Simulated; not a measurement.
A 3-atom cell of MgCl₂ started from a crystallographic database, relaxed with r2SCAN+rVV10, was run under altered settings. All numbers are computed, without spin polarisation but where a row says otherwise.

```xyz
3
Lattice="3.6233 0.0000 0.0000 -1.8116 3.1378 0.0000 0.0000 0.0000 5.8375" Properties=species:S:1:pos:R:3 pbc="T T T"
Mg    0.0000    0.0000    0.0000
Cl    0.0000    2.0919    1.3685
Cl    1.8116    1.0459    4.4690
```

The base run's other keys:
```yaml
kpoints:
  mp_grid: { grid: [6, 6, 2] }
hamiltonian:
  xc: hse06
scf:
  occupations: { method: fixed }
  n_extra_bands: 4
```

It takes 13 iterations with 1303 plane waves at 420 eV and 14 k points, and leaves a mean stress of +0.82 GPa. The gap over this mesh is 6.953 eV.

Outcomes, with energy and stress as changes against the base:

| setting | outcome | ΔF (meV/atom) | Δ mean stress (GPa) | gap on the mesh (eV) | iterations |
| --- | --- | --- | --- | --- | --- |
| scf.exx.ecutfock_ratio: 4 | converged | 0.0 | 0.0 | 6.953 | 13 |
| PBE hybrid, exx coeff 0.15, omega 0.3 1/Å | converged | – | +0.5 | 6.243 | 12 |
| PBE hybrid, exx coeff 0.75, omega 0.3 1/Å | converged | – | -2.0 | 9.099 | 20 |
| PBE hybrid, exx coeff 0.35, unscreened | converged | – | -0.5 | 8.562 | 15 |
| scf.occupations: fermi_dirac 0.2 | converged | 0.0 | 0.0 | 6.953 | 13 |
| scf.max_iter: 2 | not converged | – | – | – | 4 |

A dash marks a value that wasn't obtained or can't be compared. Stress is positive in compression. The base's mesh is coarse for a hybrid, so its own values aren't converged.

- PBE hybrid, exx coeff 0.15, omega 0.3 1/Å. That is 15 % exact exchange, screened with ω = 0.3 1/Å, against HSE06's 25 % screened at 0.208 1/Å. The mean stress moves by +0.5 GPa and the gap on the mesh by -0.710 eV (to 6.243). Totals of different functionals aren't comparable.
- PBE hybrid, exx coeff 0.75, omega 0.3 1/Å. That is 75 % exact exchange, screened with ω = 0.3 1/Å, against HSE06's 25 % screened at 0.208 1/Å. The mean stress moves by -2.0 GPa and the gap on the mesh by +2.147 eV (to 9.099). Totals of different functionals aren't comparable.
- PBE hybrid, exx coeff 0.35, unscreened. That is 35 % exact exchange, at all ranges, against HSE06's 25 % screened at 0.208 1/Å. The mean stress moves by -0.5 GPa and the gap on the mesh by +1.609 eV (to 8.562). Totals of different functionals aren't comparable.
- scf.max_iter: 2. The run did not converge. It stopped after 4 iterations; the base needs 13. Nothing that it printed is a property of the solid. Error: did not converge after 2 iterations: dr2 = 7.90e-4 (threshold 1.00e-7), under the density mixer `msr1`, which `scf.mixing.algorithm: auto` chose by the deck's other keys (type `scf.mixing.algorithm: msr1` to keep it); this is the SCF of exchange-loop cycle 1 […]

Within 1 meV an atom, 0.1 GPa and 0.005 eV of the base stay: scf.exx.ecutfock_ratio: 4; scf.occupations: fermi_dirac 0.2.

The stress of a hybrid is loosely converged in these runs.

The meshes of the hybrids are coarse, so their gaps aren't converged to the digits shown.

Run times: 7 timed runs behind this (inputs of 3 atoms; 1 unconverged or failed) lasted 4.5 to 22 s of wall time each (median 18 s), on 4 threads (processor not recorded). For example: HSE06 single point, 17 s. Launch command: `dft run input.yaml --threads 4 --pin off --max-ram 3686MiB --backend cpu --events-out ev --progress --plain --runs-dir out`. The program was a development build.
